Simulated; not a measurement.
**What spin–orbit coupling does to the bands of MgAu**

```xyz
2
Lattice="3.2590 0.0000 0.0000 0.0000 3.2590 0.0000 0.0000 0.0000 3.2590" Properties=species:S:1:pos:R:3 pbc="T T T"
Mg    1.6295    1.6295    1.6295
Au    0.0000    0.0000    0.0000
```

Atom numbers follow the list: Mg1, Au2.

Conventional cell: a = 3.259 Å, b = 3.259 Å, c = 3.259 Å, α = 90.00°, β = 90.00°, γ = 90.00°. Mg (atom 1) is surrounded by 8 Au at 2.82 Å. Au (atom 2) has 8 Mg at 2.82 Å as nearest neighbours.

The cell is COD entry 9008804, as deposited and not checked against the literature; nothing was relaxed.

Levels of theory: DFT, PBE, all-electron LAPW, scalar-relativistic; DFT, PBE, all-electron LAPW, Dirac equation with spin-orbit coupling.

Settings: a Γ-centred 13×13×13 k mesh, Fermi–Dirac smearing of 0.05 eV, basis error target 0.25 meV/atom, no spin polarisation.

Levels between -4 and 3 eV, each run counted from its own valence-band top where it has a gap, else its Fermi level. Scalar levels are listed once for both spins; with the coupling every spinor state is counted. Levels near the edges of the range can cross them.

Problem. At M (0.500, 0.500, 0.000) the scalar-relativistic levels are -3.31, -1.33 (×2), -0.57. What are they with spin–orbit coupling?

Solution. -3.09 (×2), -1.68 (×2), -1.00 (×2), -0.49 (×2).

Cost: of two timed runs behind this (inputs of 2 atoms), the shorter took 53 s of wall time and the longer 6.5 min, on one thread (processor not recorded). The program was a development build.
